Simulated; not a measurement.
# CsCaBr$_{3}$: excitons and shallow donors from band masses and screening

Level of theory: DFT PBE, scalar-relativistic, plane waves, PAW.

Plane waves to 420 eV, a k mesh through Γ of 4×4×4 on the computed 5-atom cell and Gaussian smearing (0.02 eV); no spin polarisation.

Relaxed cell: Pm-3m, a = 5.766 Å, b = 5.766 Å, c = 5.766 Å, α = 90.00°, β = 90.00°, γ = 90.00°, 5 atoms in the primitive cell. Whether it is the stable form of this composition wasn't checked.

The calculation gives a Kohn–Sham gap of 4.39 eV, an electron mass of 0.338 mₑ and a hole mass of 1.44 mₑ (harmonic means over x, y, z and over the bands degenerate at each edge), and ε∞ = 3.27 (independent particles, mean of the diagonal).

Task: Estimate the binding energy and radius of a Wannier–Mott exciton and of a shallow donor, and say whether the hydrogenic model can hold.

Result: The reduced mass is μ = mₙmₕ/(mₙ + mₕ) = 0.274 mₑ, with mₙ and mₕ the band masses. With E_b = 13.606 eV × μ/ε² and a = 0.529 Å × ε/μ (μ in mₑ) the exciton has E_b = 348 meV and a = 6.3 Å. For a donor μ is the electron mass: 430 meV and 5.1 Å. The radius isn't large against the shortest lattice vector (5.77 Å), so the continuum picture is doubtful and the numbers are only a scale. In a polar crystal the ions screen too, so a state bound more weakly than an optical phonon feels the larger static constant, which lowers the energy and widens the orbit. The other way, the small Kohn–Sham gap and the missing local fields make ε∞ too large and the masses tend to be too light, which underbinds. The edges lie at different points of the zone, so the exciton is indirect.

Spin-orbit coupling is left out, which matters for the bands of heavy elements.

Symmetry holds off the tilts and polar distortions that many cubic perovskites undergo.

Time and hardware: 3 of the runs behind this (inputs of 5 atoms) took 5.8 to 42 s of wall time each, on one thread of Intel Xeon Platinum 8375C (Ice Lake). Of these: PBE single point, 42 s. Launch command: `dft run input.yaml --threads 1 --pin off --max-ram 2560MiB --backend cpu --events-out ev --progress --plain --runs-dir out`. The hosts were shared, and the program was a development build.
